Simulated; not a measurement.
# An input for K2PbS2O8

```yaml
crystal:
  lattice:
    - [2.7967158925, 1.6146846734, 7.0837888294]
    - [-2.7967158925, 1.6146846734, 7.0837888294]
    - [0.0, -3.2293693468, 7.0837888294]
  atoms:
    - { symbol: K, position: [0.796275, 0.796275, 0.796275] }
    - { symbol: K, position: [0.203725, 0.203725, 0.203725] }
    - { symbol: Pb, position: [0.0, 0.0, 0.0] }
    - { symbol: S, position: [0.599059, 0.599059, 0.599059] }
    - { symbol: S, position: [0.400941, 0.400941, 0.400941] }
    - { symbol: O, position: [0.720711, 0.720711, 0.283194] }
    - { symbol: O, position: [0.283194, 0.720711, 0.720711] }
    - { symbol: O, position: [0.720711, 0.283194, 0.720711] }
    - { symbol: O, position: [0.279289, 0.716806, 0.279289] }
    - { symbol: O, position: [0.279289, 0.279289, 0.716806] }
    - { symbol: O, position: [0.331261, 0.331261, 0.331261] }
    - { symbol: O, position: [0.668739, 0.668739, 0.668739] }
    - { symbol: O, position: [0.716806, 0.279289, 0.279289] }
kpoints:
  mp_grid: { grid: [5, 5, 5] }
scf:
  occupations: { method: fermi_dirac, width: 0.02 }
  max_iter: 75
hamiltonian:
  xc: pbe
  pseudopotentials: { kind: paw, frozen_core: stored }
output:
  forces: true
  stress: true
  populations: true
  efg: { quadrupole_moments_barn: { K: 0.0603, S: -0.0694, O: -0.02558 } }
magnetization:
  spin_polarized: "yes please"
```

```sh
dft run input.yaml --threads 1 --pin off --max-ram 3072MiB --backend cpu --events-out ev --progress --plain --runs-dir out
```

Problem. What happens when this input is run?

Solution. The input was rejected before any iteration. The input holds a value of the wrong type. The program says:

```
Error: YAML parse error: error: line 34 column 19: invalid boolean (strict mode expects true/false)
  --> <input>:34:19
   |
32 |   efg: { quadrupole_moments_barn: { K: 0.0603, S: -0.0694, O: -0.02558 } }
33 | magnetization:
34 |   spin_polarized: "yes please"
   |                   ^ invalid boolean (strict mode expects true/false)
```

Against a sound input the change was `magnetization.spin_polarized`: not typed → yes please; `scf.max_iter`: not typed → 75.

With the sound settings the run converges and gives V_zz (10²¹ V/m²) K -0.21 (η 0.00), Pb -13.19 (η 0.00), S -0.80 (η 0.00), O6 13.74 (η 0.10), O11 13.45 (η 0.00); a site carries the number of its first atom in the input. Spin–orbit coupling is left out, which by the program's warning shifts gradients at and beside heavy atoms such as Pb by some per cent, and by up to a factor of two.
